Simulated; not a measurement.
EuNiGe3:

```
CELL_PARAMETERS angstrom
-2.16576 2.16576 4.90648
2.16576 -2.16576 4.90648
2.16576 2.16576 -4.90648
ATOMIC_POSITIONS crystal
Eu 0.00163 0.00163 0.00000
Ge 0.58318 0.58318 0.00000
Ge 0.74737 0.24737 0.50000
Ge 0.24737 0.74737 0.50000
Ni 0.34594 0.34594 0.00000
```

The cell is a database's computed one.

Base run:

```yaml
Program: an electronic-structure code
Functional: r2SCAN
Potentials_or_basis: built-in PAW
Cutoff: 500 eV
Density_cutoff: 2000 eV
k_mesh: 9 × 9 × 9
Occupations: fermi-dirac, width 0.05 eV
Spin: collinear spin, ferromagnetic start
Starting_moments: "[7.0, 0.0, 0.0, 0.0, 1.0] μB"
```

Its results: band gap on the k mesh none (metal or under the smearing width); pressure -0.2 GPa; net moment 6.80 μB per cell; site moments Eu +6.75; Ge -0.01, -0.02; Ni -0.03 μB; largest force 0.069 eV/Å.

**Question.** After a change of settings the same cell gave: band gap on the k mesh none (metal or under the smearing width); pressure -5.6 GPa; net moment 6.75 μB per cell; site moments Eu +6.67; Ge -0.01; Ni -0.02 μB; largest force 0.235 eV/Å. Which change was it?
A. functional from r2SCAN to PBEsol; cutoff from 500 eV to 420 eV; density cutoff from 2000 eV to 1680 eV
B. functional from r2SCAN to BLYP; cutoff from 500 eV to 420 eV; density cutoff from 2000 eV to 1680 eV
C. functional from r2SCAN to LDA; cutoff from 500 eV to 420 eV; density cutoff from 2000 eV to 1680 eV
D. functional from r2SCAN to PBEsol; cutoff from 500 eV to 420 eV; density cutoff from 2000 eV to 1680 eV; hubbard terms from none to Eu f U = 6 eV, Ni d U = 4 eV; hubbard projectors from none to ortho-atomic (the default)

**Answer.** C.

Caveats: spin-orbit coupling is left out, which moves the levels of the heavy elements; without U or exact exchange the f levels are misplaced, which can close gaps and shift moments and volumes; the PAW data sets come from PBE, with cores solved anew for the run's functional, which leaves a small shift of forces and pressure; the magnetic or orbital state may not be the lowest (some runs).

Not every run made on this cell is shown here.

Wall-clock times with 5 atoms in the input: LDA band structure, 91 s; PBEsol+U band structure, 97 s; BLYP band structure, 1.9 min; PBEsol band structure, 2.8 min; LDA+U band structure, 3.2 min; r2SCAN band structure, 3.4 min. They ran on 2 threads of various Arm Neoverse and Intel Xeon processors. Launch command of the longest: `dft run input.yaml --threads 2 --pin off --max-ram 5632MiB --backend cpu --events-out ev --progress --plain --runs-dir out`. The times give a sense of scale, and aren't a controlled comparison. The hosts were shared with other jobs. The program was a development build.
